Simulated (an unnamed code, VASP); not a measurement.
## GaAs in VASP and in the unnamed code

```
As Ga
1.0
     3.99359    0.00000    0.00000
    -1.99680    3.45855    0.00000
     0.00000    0.00000    6.58611
As Ga
2 2
Direct
  0.66667 0.33333 0.87402
  0.33333 0.66667 0.37402
  0.66667 0.33333 0.49998
  0.33333 0.66667 0.99998
```

Measurements of this composition are mostly on another form, of space group No. 216.

Alike in both runs: task band structure; functional PBEsol; k mesh 8 × 8 × 4; occupations fermi-dirac, width 0.05 eV; no spin polarisation.

```csv
,VASP,unnamed code
version,VASP 6.6.1,unnamed code
potentials or method,"VASP PAW PBE potentials, release 64 (As, Ga_d)",unnamed-code PAW
plane-wave cutoff (eV),520,420
valence electrons in the cell,36,56
```

|  | VASP | unnamed code | unnamed code less VASP |
| --- | --- | --- | --- |
| gap on the k mesh at the Fermi level (eV) | 0.41 | 0.40 | -0.013 |
| least direct gap on the mesh (eV) | 0.41 | 0.40 | -0.013 |
| gap along the band path (eV) | 0.41 | 0.40 | -0.013 |
| pressure (GPa) | -0.2 | -0.3 | -0.16 |
| largest component of the traceless stress (GPa) | 0.08 | 0.09 | +0.005 |
| rms of the force components (eV/Å) | 0.004 | 0.004 | -0.0003 |

Atom by atom the forces differ by 0.000 eV/Å (rms over components). The two sets of potentials don't hold the same shells in valence.

Caveats: the PAW data sets were made with another functional, which shifts forces and pressure a little (VASP); the PAW data sets come from PBE, with cores solved anew for the run's functional, which leaves a small shift of forces and pressure (unnamed code).

Cost of the runs:

|  | VASP | unnamed code |
| --- | --- | --- |
| wall time | not given | 22 s |
| run on | 1 core | 2 threads |
| processor | AMD EPYC 9R45 (Zen 5) | Intel Xeon at 2.5 GHz (Skylake/Cascade Lake) |
| launch command | `mpirun -np 1 vasp_std > vasp.out` | `dft run input.yaml --threads 2 --pin off --max-ram 5632MiB --backend cpu --events-out ev --progress --plain --runs-dir out` |

Each time is that of a single run on a host shared with other jobs, which can slow it. A time includes anything else that the run computed. The unnamed code was a development build.
